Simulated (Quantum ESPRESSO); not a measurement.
The system is TiPt.

```
Pt Ti
1.0
     3.19200    0.00000    0.00000
     0.00000    3.19200    0.00000
     0.00000    0.00000    3.19200
Pt Ti
1 1
Direct
  0.00000 0.00000 0.00000
  0.50000 0.50000 0.50000
```

- Program: Quantum ESPRESSO 7.5
- Task: phonons
- Functional: LDA
- Potentials or basis: GBRV 1.5 LDA
- Cutoff: 612 eV
- Density cutoff: 4898 eV
- k mesh: 8 × 8 × 8, shifted
- Occupations: cold, width 0.2 eV
- Spin: no spin polarisation
- Form of the LDA correlation: PZ81
- Mixing beta: 0.5
- Most SCF iterations: 120
- SCF threshold: 4e-10 Ry

The cell and the atoms were relaxed first, to 15.08 Å³/atom (a = 3.113 Å, b = 3.113 Å, c = 3.113 Å, α = 90.00°, β = 90.00°, γ = 90.00°), and the response was taken there.

At Γ the optical frequencies are 151 151 151 cm⁻¹, at a pressure of -0.1 GPa.

Question: How do the modes respond when the cell is scaled evenly, at fixed shape?

Answer: The highest mode has a Grüneisen parameter of 3.67 and moves by +2.5 cm⁻¹ per GPa. None of the listed modes softens on compression. The pressures give a bulk modulus of about 219 GPa.

Frequencies at 99 % and 101 % of the volume (pressures 2.1 and -2.3 GPa), ions relaxed:
```csv
mode,99 % (cm⁻¹),101 % (cm⁻¹),Grüneisen parameter
4,157.2,146.0,3.67
5,157.2,146.0,3.67
6,157.2,146.0,3.67
```

Modes are matched by their order; those that don't vary smoothly over the three volumes are left out.

Caveat: the mesh is thin for the phonons of a metal.

Run time: the LDA phonon run behind this needed 5 min of wall time on one thread of Arm Neoverse V2. The host was shared with other jobs.
